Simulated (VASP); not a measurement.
# MgGeP2: relaxation of cell and atoms with PBEsol+D4

The system is MgGeP2.

```
CELL_PARAMETERS angstrom
-2.87964 2.87964 5.31203
2.87964 -2.87964 5.31203
2.87964 2.87964 -5.31203
ATOMIC_POSITIONS crystal
Ge 0.75000 0.25000 0.50000
Ge 0.00000 0.00000 0.00000
P 0.65544 0.12500 0.03044
P 0.09456 0.62500 0.96956
P 0.37500 0.34456 0.46956
P 0.87500 0.90544 0.53044
Mg 0.25000 0.75000 0.50000
Mg 0.50000 0.50000 0.00000
```

The cell comes from a database or a generator and needn't be the stable form of this composition.

- Program: VASP 6.6.1
- Task: relaxation of cell and atoms
- Functional: PBEsol
- Dispersion: D4
- Potentials or basis: VASP PAW PBE potentials, release 64 (Ge_d, P, Mg)
- Cutoff: 600 eV
- k mesh: 5 × 5 × 5
- Occupations: fermi-dirac, width 0.05 eV
- Spin: no spin polarisation
- Further INCAR settings: ALGO = Normal; EDIFF = 1e-06; IBRION = 2; EDIFFG = -0.005; NSW = 40; ISIF = 3

* Relaxed volume: 21.56 Å³/atom
* Relaxed cell: a = 6.622 Å, b = 6.622 Å, c = 6.622 Å, α = 128.61°, β = 128.61°, γ = 75.64°
* Space group after relaxing (to 0.05 Å): I-42d (No. 122)
* Energy gained by relaxing: 2.3 meV/atom
* Ionic steps: 13
* Pressure after relaxing: 0.0 GPa
* Band gap on the k mesh: 1.24 eV, direct
* Dispersion energy per atom: -0.170 eV

The path:
```csv
step,energy change (eV),largest force (eV/Å),pressure (GPa),volume (Å³)
1,0.0000,0.0269,-1.42,176.20
2,-0.0135,0.0773,0.61,171.27
3,-0.0160,0.0623,0.05,172.65
4,-0.0160,0.0618,0.00,172.72
5,-0.0170,0.0267,-0.03,172.65
6,-0.0175,0.0427,-0.04,172.52
7,-0.0176,0.0220,-0.03,172.56
8,-0.0178,0.0152,0.05,172.41
9,-0.0179,0.0108,0.08,172.31
10,-0.0179,0.0023,0.17,172.12
11,-0.0179,0.0077,0.10,172.23
12,-0.0180,0.0039,0.04,172.36
13,-0.0181,0.0016,0.00,172.46
```

Final structure:
```cif
data_structure
_symmetry_space_group_name_H-M 'P 1'
_symmetry_Int_Tables_number 1
_cell_length_a 6.6215
_cell_length_b 6.6215
_cell_length_c 6.6215
_cell_angle_alpha 128.608
_cell_angle_beta 128.608
_cell_angle_gamma 75.642
_cell_volume 172.46
loop_
_atom_site_label
_atom_site_type_symbol
_atom_site_fract_x
_atom_site_fract_y
_atom_site_fract_z
_atom_site_occupancy
Ge1 Ge 0.75000 0.25000 0.50000 1
Ge2 Ge 0.00000 0.00000 0.00000 1
P1 P 0.65454 0.12500 0.02954 1
P2 P 0.09546 0.62500 0.97046 1
P3 P 0.37500 0.34546 0.47046 1
P4 P 0.87500 0.90454 0.52954 1
Mg1 Mg 0.25000 0.75000 0.50000 1
Mg2 Mg 0.50000 0.50000 0.00000 1
```

Levels at points of the mesh, in eV from the valence-band top:
```csv
k point,band 22,band 23,band 24,band 25,band 26,band 27,band 28,band 29,band 30,band 31
"(0.00, 0.00, 0.00)",-1.98,-1.98,-0.26,-0.26,0.00,1.24,1.87,1.98,3.64,3.64
```

Run time: 17 min on 1 thread of Intel(R) Xeon(R) Platinum 8488C (Sapphire Rapids), with other jobs on the host, peak memory 0.51 GiB.

Caveat: the PAW data sets were made with another functional, which shifts forces and pressure a little; an odd mesh through Γ misses points on the zone boundary, where band edges often lie. PBEsol gaps usually lie below the measured ones, often by a third to a half.
